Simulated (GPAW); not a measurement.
# TiB2 (P6/mmm) in GPAW: a series of runs, part 2 of 2

GPAW 26.7.0. Earlier steps stand in the parts before.

## 5. Relaxation of cell and atoms, PBEsol+D3(BJ)

Contents of run.py:

```python
from ase import Atoms
from ase.calculators.mixing import SumCalculator
from ase.filters import FrechetCellFilter
from ase.io import write
from ase.optimize import BFGS
from dftd3.ase import DFTD3
from gpaw import GPAW, PW, setup_paths

setup_paths.insert(0, '.')

atoms = Atoms(['Ti', 'B', 'B'],
              cell=[[3.0292, 0.0, 0.0],
                    [-1.5146, 2.6233641531, 0.0],
                    [0.0, 0.0, 3.2284]],
              scaled_positions=[[0.0, 0.0, 0.0],
                                [0.6666666667, 0.3333333333, 0.5],
                                [0.3333333333, 0.6666666667, 0.5]],
              pbc=True)

calc = GPAW(mode=PW(800),
            xc='PBEsol',
            kpts={'size': (7, 7, 6), 'gamma': True},
            occupations={'name': 'fermi-dirac', 'width': 0.05},
            nbands=20,
            convergence={'density': 1e-05, 'forces': 0.0001},
            maxiter=150,
            txt='gpaw.txt')
atoms.calc = SumCalculator([calc, DFTD3(method='pbesol', damping='d3bj')])
opt = BFGS(FrechetCellFilter(atoms), trajectory='relax.traj', logfile='-')
done = opt.run(fmax=0.02, steps=60)
calc.write('gs.gpw')
write('result.traj', atoms)
print('Converged:', done)
print('Cell:', atoms.cell.cellpar().round(4))
print('Volume:', round(atoms.get_volume(), 4))
print(atoms.get_scaled_positions().round(5))
```

Potentials or basis: PAW data sets generated in the run's folder for this functional, pw.

The run is started by

```
$ gpaw-setup -f PBEsol B Ti
$ OMP_NUM_THREADS=1 python run.py
```

gpaw.txt:

```text
__  _  _
 | _ |_)|_||  |
 |__||  | ||/\| - 26.7.0

Input parameters:
  mode=PW(ecut=800.0),
  convergence={'density': 1e-05, 'forces': 0.0001},
  kpts=MonkhorstPack(size=(7, 7, 6), gamma=True),
  maxiter=150,
  nbands=20,
  occupations=Occupations(name='fermi-dirac', width=0.05),
  xc=XC(name='PBEsol')

Diagonalizing LCAO Hamiltonian
Converting LCAO to pw mode

         B  B

       Ti

Atoms  # Å, Bohr magnetons
|   | symbol |         x |        y |        z |    initial magnetic moments |
|---|--------|-----------|----------|----------|-----------------------------|
| 0 |     Ti |  0.000000 | 0.000000 | 0.000000 | ( 0.0000,  0.0000,  0.0000) |
| 1 |      B |  1.514600 | 0.874455 | 1.614200 | ( 0.0000,  0.0000,  0.0000) |
| 2 |      B | -0.000000 | 1.748909 | 1.614200 | ( 0.0000,  0.0000,  0.0000) |

Unit cell  # Å
| periodic |         x |        y |        z |  lengths |     angles |
|----------|-----------|----------|----------|----------|------------|
|      yes |  3.029200 | 0.000000 | 0.000000 | 3.029200 |  90.000000 |
|      yes | -1.514600 | 2.623364 | 0.000000 | 3.029200 |  90.000000 |
|      yes |  0.000000 | 0.000000 | 3.228400 | 3.228400 | 120.000000 |
[... 1010 lines left out ...]

Unit cell  # Å
| periodic |         x |         y |        z |  lengths |     angles |
|----------|-----------|-----------|----------|----------|------------|
|      yes |  2.994682 | -0.000000 | 0.000000 | 2.994682 |  90.000000 |
|      yes | -1.497341 |  2.593471 | 0.000000 | 2.994682 |  90.000000 |
|      yes |  0.000000 |  0.000000 | 3.158650 | 3.158650 | 120.000000 |

Number of symmetries: 24
Symmetry operations  # r_c * U_cc + t_c -> r_c
|    | kind |            matrix            |
|----|------|------------------------------|
|  0 |  σ   |  1, 1, 0,  0,-1, 0,  0, 0, 1 |
|  1 |  C2  |  1, 1, 0,  0,-1, 0,  0, 0,-1 |
|  2 |  C6  |  1, 1, 0, -1, 0, 0,  0, 0, 1 |
|  3 |  S6  |  1, 1, 0, -1, 0, 0,  0, 0,-1 |
|  4 |  E   |  1, 0, 0,  0, 1, 0,  0, 0, 1 |
|  5 |  σ   |  1, 0, 0,  0, 1, 0,  0, 0,-1 |
|  6 |  σ   |  1, 0, 0, -1,-1, 0,  0, 0, 1 |
|  7 |  C2  |  1, 0, 0, -1,-1, 0,  0, 0,-1 |
|  8 |  σ   |  0, 1, 0,  1, 0, 0,  0, 0, 1 |
[... 226 lines left out ...]
Atoms  # Å, Bohr magnetons
|   | symbol |         x |         y |         z |    initial magnetic moments |
|---|--------|-----------|-----------|-----------|-----------------------------|
| 0 |     Ti | -0.000000 | -0.000000 | -0.000000 | ( 0.0000,  0.0000,  0.0000) |
| 1 |      B |  1.498307 |  0.865048 |  1.576040 | ( 0.0000,  0.0000,  0.0000) |
| 2 |      B | -0.000000 |  1.730096 |  1.576040 | ( 0.0000,  0.0000,  0.0000) |

Unit cell  # Å
| periodic |         x |         y |        z |  lengths |     angles |
|----------|-----------|-----------|----------|----------|------------|
|      yes |  2.996615 | -0.000000 | 0.000000 | 2.996615 |  90.000000 |
|      yes | -1.498307 |  2.595144 | 0.000000 | 2.996615 |  90.000000 |
|      yes |  0.000000 |  0.000000 | 3.152080 | 3.152080 | 120.000000 |

Number of symmetries: 24
Symmetry operations  # r_c * U_cc + t_c -> r_c
|    | kind |            matrix            |
|----|------|------------------------------|
|  0 |  σ   |  1, 1, 0,  0,-1, 0,  0, 0, 1 |
|  1 |  C2  |  1, 1, 0,  0,-1, 0,  0, 0,-1 |
|  2 |  C6  |  1, 1, 0, -1, 0, 0,  0, 0, 1 |
|  3 |  S6  |  1, 1, 0, -1, 0, 0,  0, 0,-1 |
|  4 |  E   |  1, 0, 0,  0, 1, 0,  0, 0, 1 |
|  5 |  σ   |  1, 0, 0,  0, 1, 0,  0, 0,-1 |
|  6 |  σ   |  1, 0, 0, -1,-1, 0,  0, 0, 1 |
|  7 |  C2  |  1, 0, 0, -1,-1, 0,  0, 0,-1 |
|  8 |  σ   |  0, 1, 0,  1, 0, 0,  0, 0, 1 |
[... 464 lines left out ...]
Forces  # eV/Ang
|        x |        y |       z |
|----------|----------|---------|
|  0.00000 |  0.00000 | 0.00000 |  # Ti   0
|  0.00000 | -0.00000 | 0.00000 |  # B    1
| -0.00000 |  0.00000 | 0.00000 |  # B    2

# Writing to gs.gpw (mode='')
```

stdout:

```text
Step          Energy          fmax
BFGS:    0      -25.845360        0.739879
BFGS:    1      -25.859989        0.628879
BFGS:    2      -25.886942        0.102649
BFGS:    3      -25.887495        0.102451
BFGS:    4      -25.888662        0.075732
BFGS:    5      -25.888912        0.028891
BFGS:    6      -25.888834        0.004750
Converged: True
Cell: [  2.9964   2.9964   3.1491  90.      90.     120.    ]
Volume: 24.485
[[0.      0.      0.     ]
 [0.66667 0.33333 0.5    ]
 [0.33333 0.66667 0.5    ]]
```

Wall time 46 s (1 thread of Intel Xeon 6975P-C (Granite Rapids), shared host); peak memory 0.25 GiB.

What came out:

- Free energy: -25.8897 eV
- Relaxed volume: 8.16 Å³/atom
- Relaxed cell: a = 2.996 Å, b = 2.996 Å, c = 3.149 Å, α = 90.00°, β = 90.00°, γ = 120.00°
- Space group after relaxing (to 0.05 Å): P6/mmm (No. 191)
- Energy gained by relaxing: 14.5 meV/atom
- Ionic steps: 7
- Pressure after relaxing: -0.1 GPa
- Band gap on the k mesh: none (metal or under the smearing width)
- Dispersion energy per atom: -0.386 eV

Step by step:
```tsv
step	energy change (eV)	largest force (eV/Å)	pressure (GPa)	volume (Å³)
1	0.0000	0.0000	-11.66	25.66
2	-0.0146	0.0000	-9.55	25.43
3	-0.0416	0.0000	0.73	24.44
4	-0.0421	0.0000	0.26	24.48
5	-0.0433	0.0000	-0.49	24.53
6	-0.0436	0.0000	-0.37	24.51
7	-0.0435	0.0000	-0.08	24.48
```

Final structure:
```xyz
3
Lattice="2.9964 0.0000 0.0000 -1.4982 2.5949 0.0000 0.0000 0.0000 3.1491" Properties=species:S:1:pos:R:3 pbc="T T T"
Ti    0.0000    0.0000    0.0000
B     1.4982    0.8650    1.5745
B     0.0000    1.7299    1.5745
```

Caveat: the real-space grid changes only in steps as the cell moves; pairwise dispersion overbinds metals, which lowers pressure and volume.

## 6. Relaxation of cell and atoms, PBEsol+D3(BJ)+ATM

run.py, as its differences from that of step 5:

```diff
@@ -27,3 +27,3 @@
             txt='gpaw.txt')
-atoms.calc = SumCalculator([calc, DFTD3(method='pbesol', damping='d3bj')])
+atoms.calc = SumCalculator([calc, DFTD3(damping='d3bj', params_tweaks=dict(method='pbesol', atm=True))])
 opt = BFGS(FrechetCellFilter(atoms), trajectory='relax.traj', logfile='-')
```

Potentials or basis: PAW data sets generated in the run's folder for this functional, pw.

The run is started by

```
$ gpaw-setup -f PBEsol B Ti
$ OMP_NUM_THREADS=1 python run.py
```

gpaw.txt:

```text
__  _  _
 | _ |_)|_||  |
 |__||  | ||/\| - 26.7.0

Input parameters:
  mode=PW(ecut=800.0),
  convergence={'density': 1e-05, 'forces': 0.0001},
  kpts=MonkhorstPack(size=(7, 7, 6), gamma=True),
  maxiter=150,
  nbands=20,
  occupations=Occupations(name='fermi-dirac', width=0.05),
  xc=XC(name='PBEsol')

Diagonalizing LCAO Hamiltonian
Converting LCAO to pw mode

         B  B

       Ti

Atoms  # Å, Bohr magnetons
|   | symbol |         x |        y |        z |    initial magnetic moments |
|---|--------|-----------|----------|----------|-----------------------------|
| 0 |     Ti |  0.000000 | 0.000000 | 0.000000 | ( 0.0000,  0.0000,  0.0000) |
| 1 |      B |  1.514600 | 0.874455 | 1.614200 | ( 0.0000,  0.0000,  0.0000) |
| 2 |      B | -0.000000 | 1.748909 | 1.614200 | ( 0.0000,  0.0000,  0.0000) |

Unit cell  # Å
| periodic |         x |        y |        z |  lengths |     angles |
|----------|-----------|----------|----------|----------|------------|
|      yes |  3.029200 | 0.000000 | 0.000000 | 3.029200 |  90.000000 |
|      yes | -1.514600 | 2.623364 | 0.000000 | 3.029200 |  90.000000 |
[... 265 lines left out ...]
|  4 |  E   |  1, 0, 0,  0, 1, 0,  0, 0, 1 |
|  5 |  σ   |  1, 0, 0,  0, 1, 0,  0, 0,-1 |
|  6 |  σ   |  1, 0, 0, -1,-1, 0,  0, 0, 1 |
|  7 |  C2  |  1, 0, 0, -1,-1, 0,  0, 0,-1 |
|  8 |  σ   |  0, 1, 0,  1, 0, 0,  0, 0, 1 |
[... 203 lines left out ...]
No gap
No difference between direct/indirect transitions

Stress tensor  # eV/Ang^3
|        x |        y |        z |
|----------|----------|----------|
| 0.009960 | 0.000000 | 0.000000 |
| 0.000000 | 0.009960 | 0.000000 |
| 0.000000 | 0.000000 | 0.031058 |

Forces  # eV/Ang
|        x |        y |       z |
|----------|----------|---------|
|  0.00000 | -0.00000 | 0.00000 |  # Ti   0
| -0.00000 |  0.00000 | 0.00000 |  # B    1
|  0.00000 | -0.00000 | 0.00000 |  # B    2
[... 748 lines left out ...]
Stress tensor  # eV/Ang^3
|         x |         y |         z |
|-----------|-----------|-----------|
| -0.035611 | -0.000000 |  0.000000 |
| -0.000000 | -0.035611 |  0.000000 |
|  0.000000 |  0.000000 | -0.030137 |

Forces  # eV/Ang
|       x |        y |       z |
|---------|----------|---------|
| 0.00000 | -0.00000 | 0.00000 |  # Ti   0
| 0.00000 | -0.00000 | 0.00000 |  # B    1
| 0.00000 |  0.00000 | 0.00000 |  # B    2

Interpolating wave functions to new cell
[... 245 lines left out ...]
Forces  # eV/Ang
|        x |        y |       z |
|----------|----------|---------|
| -0.00000 | -0.00000 | 0.00000 |  # Ti   0
|  0.00000 |  0.00000 | 0.00000 |  # B    1
| -0.00000 | -0.00000 | 0.00000 |  # B    2

# Writing to gs.gpw (mode='')
```

Run time: 49 s. Hardware: 1 thread of Intel Xeon 6975P-C (Granite Rapids), shared host; peak memory 0.24 GiB.

Results:

| Property | Result |
| --- | --- |
| Free energy | -25.7543 eV |
| Relaxed volume | 8.22 Å³/atom |
| Relaxed cell | a = 3.002 Å, b = 3.002 Å, c = 3.159 Å, α = 90.00°, β = 90.00°, γ = 120.00° |
| Space group after relaxing (to 0.05 Å) | P6/mmm (No. 191) |
| Energy gained by relaxing | 10.9 meV/atom |
| Ionic steps | 6 |
| Pressure after relaxing | -0.2 GPa |
| Band gap on the k mesh | none (metal or under the smearing width) |
| Dispersion energy per atom | -0.339 eV |

The path:
```tsv
step	energy change (eV)	largest force (eV/Å)	pressure (GPa)	volume (Å³)
1	0.0000	0.0000	-10.11	25.66
2	-0.0110	0.0000	-8.25	25.46
3	-0.0310	0.0000	0.63	24.60
4	-0.0315	0.0000	0.28	24.63
5	-0.0326	0.0000	-0.41	24.68
6	-0.0327	0.0000	-0.23	24.66
```

Final structure:
```xyz
3
Lattice="3.0022 0.0000 0.0000 -1.5011 2.5999 0.0000 0.0000 0.0000 3.1588" Properties=species:S:1:pos:R:3 pbc="T T T"
Ti    0.0000    0.0000    0.0000
B     1.5011    0.8666    1.5794
B     0.0000    1.7333    1.5794
```

Levels at points of the mesh, in eV from the Fermi level:
| k point | band 5 | band 6 | band 7 | band 8 | band 9 | band 10 | band 11 | band 12 | band 13 | band 14 |
| --- | --- | --- | --- | --- | --- | --- | --- | --- | --- | --- |
| (0.00, 0.00, 0.00) | -13.56 | -2.67 | -2.67 | -2.11 | -2.07 | 2.14 | 2.14 | 4.06 | 4.06 | 5.94 |
| (0.00, 0.00, 0.50) | -11.45 | -7.66 | -0.47 | -0.47 | -0.17 | -0.17 | 0.56 | 0.56 | 2.01 | 6.68 |

Caveat: the real-space grid changes only in steps as the cell moves; pairwise dispersion overbinds metals, which lowers pressure and volume.

## 7. The reference run

An earlier run on the cell as given: functional PBEsol; potentials or basis PAW data sets generated in the run's folder for this functional; cutoff 800 eV; basis pw; k mesh 10 × 10 × 8; occupations fermi-dirac, width 0.05 eV; no spin polarisation.

* Pressure: -4.6 GPa
* Band gap on the k mesh: none (metal or under the smearing width)

## 8. Overview

| task | level | U | cell | k mesh | cutoff (eV) | maxiter | convergence | optimizer | fmax | max steps | gap on the mesh (eV) | pressure (GPa) | relaxed volume (Å³/atom) |
| --- | --- | --- | --- | --- | --- | --- | --- | --- | --- | --- | --- | --- | --- |
| single point | LDA+U | Ti d U = 8 eV | as given | 8 × 8 × 7 | 600 | 120 | default | - | - | - | none | -0.6 | - |
| relaxation of cell and atoms | PBEsol | - | relaxed | 7 × 7 × 6 | 800 | 150 | density=1e-05 forces=0.0001 | BFGS | 0.02 eV/Å | 60 | none | 0.0 | 8.39 |
| relaxation of cell and atoms | PBEsol+D3 | - | relaxed | 7 × 7 × 6 | 800 | 150 | density=1e-05 forces=0.0001 | BFGS | 0.02 eV/Å | 60 | none | -0.2 | 8.24 |
| relaxation of cell and atoms | PBEsol+D3(BJ) | - | relaxed | 7 × 7 × 6 | 800 | 150 | density=1e-05 forces=0.0001 | BFGS | 0.02 eV/Å | 60 | none | -0.1 | 8.16 |
| relaxation of cell and atoms | PBEsol+D3(BJ)+ATM | - | relaxed | 7 × 7 × 6 | 800 | 150 | density=1e-05 forces=0.0001 | BFGS | 0.02 eV/Å | 60 | none | -0.2 | 8.22 |
| single point | PBEsol | - | as given | 10 × 10 × 8 | 800 | 150 | - | - | - | - | none | -4.6 | - |

Alike in all rows: potentials or basis PAW data sets generated in the run's folder for this functional, pw; no spin polarisation; smearing fermi-dirac 0.05 eV.

Caveats: the real-space grid changes only in steps as the cell moves (some runs); pairwise dispersion overbinds metals, which lowers pressure and volume (some runs); the cutoff is short for stress and forces, so pressures can be off by a GPa or more (some runs); U without spin polarisation on a metal has little footing (some runs); the U is typed as a test and isn't derived for this compound (some runs).

Absolute energies hang on the potentials; compare differences alone.
